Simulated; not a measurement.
LiGa:

```
CELL_PARAMETERS angstrom
0.00000 3.08450 3.08450
3.08450 0.00000 3.08450
3.08450 3.08450 0.00000
ATOMIC_POSITIONS crystal
Ga 0.75000 0.75000 0.75000
Ga 0.50000 0.50000 0.50000
Li 0.25000 0.25000 0.25000
Li 0.00000 0.00000 0.00000
```

```yaml
Program: an electronic-structure code
Task: single point
Functional: PBE
Potentials_or_basis: built-in PAW
Cutoff: "420 eV (not typed: the program's choice for these potentials)"
k_mesh: 8 × 8 × 8
Occupations: fermi-dirac, width 0.05 eV
Spin: no spin polarisation
```

On this cell: pressure 1.8 GPa; largest force zero by symmetry; band gap on the k mesh none (metal or under the smearing width).

The same run follows on a disturbed copy (atoms moved at random, drawn with an rms of 0.05 Å):

```xyz
4
Lattice="0.0000 3.0845 3.0845 3.0845 0.0000 3.0845 3.0845 3.0845 0.0000" Properties=species:S:1:pos:R:3 pbc="T T T"
Ga    4.6609    4.6771    4.6183
Ga    3.0364    3.0446    3.0695
Li    1.4938    1.5742    1.5344
Li   -0.0323   -0.0460    0.0210
```

What changes?

The energy (extrapolated to zero smearing) moves by +9.7 meV/atom; pressure 2.1 GPa; largest force 0.544 eV/Å; band gap on the k mesh none (metal or under the smearing width).

Forces in eV/Å, atoms in the order of the input:
```
Ga  -0.358 -0.407  0.051
Ga   0.274  0.379 -0.029
Li   0.030 -0.154  0.017
Li   0.055  0.181 -0.040
```

Stress tensor (GPa, compression positive):
```
 2.06  0.21 -0.02
 0.21  1.84 -0.08
-0.02 -0.08  2.36
```

Of two timed runs behind this (PBE single point; inputs of 4 atoms), the shorter took 1.2 s of wall time and the longer 11 s, on 2 threads of Arm Neoverse V2. Launch command: `dft run input.yaml --threads 2 --pin off --max-ram 5120MiB --backend cpu --events-out ev --progress --plain --runs-dir out`. The hosts were shared, so the times are rough. The program was a development build.
